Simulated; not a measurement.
## Te2Pd (Merenskyite) under changes of volume

One of the cells (24.111 Å³/atom); the others are scaled copies at fixed shape and fractional positions:

```
Te Pd
1.0
     4.03650    0.00000    0.00000
    -2.01825    3.49571    0.00000
     0.00000    0.00000    5.12620
Te Pd
2 1
Direct
  0.66667 0.33333 0.75000
  0.33333 0.66667 0.25000
  0.00000 0.00000 0.00000
```

```yaml
Program: an electronic-structure code
Functional: PBEsol
Potentials_or_basis: all-electron LAPW, scalar-relativistic
Cutoff: 265 eV (chosen from the basis error)
Basis_error_allowed: 0.002 eV/atom
k_mesh: 8 × 8 × 5
Occupations: fermi-dirac, width 0.05 eV
Spin: no spin polarisation
```

```csv
volume (Å³/atom),energy over the lowest point (meV/atom),pressure (GPa),largest force (eV/Å)
22.664,58.34,9.9,1.382
23.147,32.78,7.1,1.137
23.629,15.10,4.7,0.914
24.111,?,?,?
24.593,0.00,0.5,0.523
25.075,1.16,-1.2,0.352
25.558,7.30,-2.8,0.196
```

Q: What does the run at 24.111 Å³/atom give?

A: Energy over the lowest point 4.41 meV/atom; pressure 2.5 GPa; largest force 0.709 eV/Å.

Worked out: A Birch-Murnaghan fit of order 3 (a polynomial in V^(-2/3)) to the other rows has its minimum at 24.73 Å³/atom with B0 = V·E''(V) = 92 GPa and B' = 4.8 at fixed shape and positions, which overstates the stiffness. It gives 4.43 meV/atom at 24.111 Å³/atom, against the run's 4.41, and -dE/dV = 2.5 GPa, against 2.5.

Energies are extrapolated to zero smearing.

Caveats: the cell's inner coordinates are idealised or old, which leaves forces on the atoms.

Cost: 7 timed runs behind this (PBEsol single point; inputs of 3 atoms) took 17 to 20 s of wall time each (median 19 s), on 2 threads of Arm Neoverse V2. Launch command: `dft run input.yaml --threads 2 --pin off --max-ram 6144MiB --backend cpu --events-out ev --progress --plain --runs-dir out`. The hosts were shared, so the times are rough. The program was a development build.
